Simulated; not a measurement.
A 3-atom cell of K2Te started from a crystallographic database, relaxed with r2SCAN: space group Fm-3m (No. 225), cubic; a = 8.182 Å in the conventional setting, 45.64 Å³ an atom. K is surrounded by 4 Te at 3.54 Å; Te is surrounded by 8 K at 3.54 Å. One-shot G0W0@r2SCAN in a plane-wave code on a 4×4×4 mesh (contour deformation, no spin-orbit coupling), from an r2SCAN gap of 2.591 eV over the mesh points (the G0W0 gap is indirect on the mesh); the number N of bands summed and the screening cutoff rise together. (Simulation; spin polarisation is off.)

```
  N  cutoff (eV)  1000/N  G0W0 gap (eV)
327          100   3.058          3.790
767          180   1.304          3.863
```

**Question.** Lay a straight line in 1000/N through these rows.

**Answer.** The slope is -0.0416 eV per unit of 1000/N and the intercept 3.917 eV.

**Question.** Predict the gap at N = 1473 (260 eV).

**Answer.** 3.917 + (-0.0416) × 0.679 = 3.889 eV; the run gives 3.885 eV, -0.004 eV from the line.

**Question.** With that run's result added, what limit do the last two rows suggest?

**Answer.** Their slope is (3.885 − 3.863)/(0.679 − 1.304) = -0.0352, which meets 1/N = 0 at 3.91 eV, against 3.917 eV from the first line. The slope flattens, so the first line overshoots; the k mesh isn't extrapolated.

No spin-orbit coupling is included; it can move band edges with weight on the heavy atoms by tenths of an eV.

Timing: 3 timed runs behind this (inputs of 3 atoms) took 22 to 55 s of wall time each, on one NVIDIA H100 GPU, with 2 threads of AMD EPYC 7R13 (Zen 3). The hosts were shared, and the program was a development build.
